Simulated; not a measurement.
**Piezoelectric tensor of GaAs**

All numbers below come from DFT PBEsol, scalar-relativistic, plane waves, PAW. Settings: 420 eV plane-wave cutoff, Γ-centred 12×12×6 mesh, fixed occupations. No spin polarisation.

The cell, relaxed at this level:
```
CELL_PARAMETERS angstrom
3.98814 0.00000 0.00000
-1.99407 3.45383 0.00000
0.00000 0.00000 6.57512
ATOMIC_POSITIONS crystal
Ga 0.33333 0.66667 0.00002
Ga 0.66667 0.33333 0.50002
As 0.33333 0.66667 0.37398
As 0.66667 0.33333 0.87398
```

(1) Give the relaxed-ion proper piezoelectric stress tensor e_iJ (C/m², Voigt columns xx yy zz yz xz xy).

(2) With the elastic constants (GPa, Voigt order)
C11 = 131.6, C12 = 44.7, C13 = 28.9, C22 = 131.6, C23 = 28.9, C33 = 153.4, C44 = 34.6, C55 = 34.6, C66 = 43.5 GPa; the others vanish.
find the strain coefficients d = e·C⁻¹ (pC/N).

## Answers

(1)
```
x    0.000  0.000  0.000  0.000  0.080  0.000
y    0.000  0.000  0.000  0.080  0.000  0.000
z    0.071  0.071 -0.302  0.000  0.000  0.000
```
Signs follow the orientation of the cell as given.

(2)
```
x    0.00  0.00  0.00  0.00  2.30  0.00
y    0.00  0.00  0.00  2.30  0.00  0.00
z    0.77  0.77 -2.26  0.00  0.00  0.00
```

This wurtzite form isn't the usual stable structure of the compound.

Cost: 1 run of about 7.9 core-minutes, on AMD EPYC 9R45 (Zen 5) (shared hosts).